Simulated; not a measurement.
## Calculated coordination and Sc-45 quadrupole coupling for Sc5Si3

Cell: a computed structure from the Materials Project (it need not be an observed phase), taken as it stands.

Space group P6_3/mcm (No. 193); a = 7.8950, c = 5.8451 Å, γ = 120.00°.

```csv
site,Wyckoff,site symmetry,x,y,z
Sc1,6g,m2m,0.0000,0.7585,0.7500
Sc7,4d,3.2,0.3333,0.6667,0.5000
Si,6g,m2m,0.3947,0.0000,0.7500
```

One atom of each set is listed.

All values are calculated (DFT, PBE, plane waves and PAW, scalar-relativistic, 420 eV cutoff, Γ-centred 5×5×5 k-points, Fermi–Dirac smearing 0.05 eV), not measured.

Q(Sc-45) = -220.0 mb.

(1) Order the Sc environments from the weakest to the strongest quadrupole coupling.
A. Sc1: 5 Si at 2.72–3.16 Å, 10 Sc at 3.30–3.49 Å
B. Sc7: 6 Si at 2.83 Å, 8 Sc at 2.92–3.39 Å

Results:

(1) B (3.55 MHz, η = 0.00), A (13.6 MHz, η = 0.63).

An axis of threefold or higher order runs through Sc7, so V_zz lies along it and η is zero.

The run finds no gap above 0.1 eV (a metal, or nearly one), so the gradients can move by 10 % or more with the k-mesh.

Time and hardware: the run behind this (16 atoms in its input) took 37 s (wall time) on one thread of Intel Xeon Platinum 8259CL (Skylake/Cascade Lake). The host was shared, so the time is rough. The program was a development build.
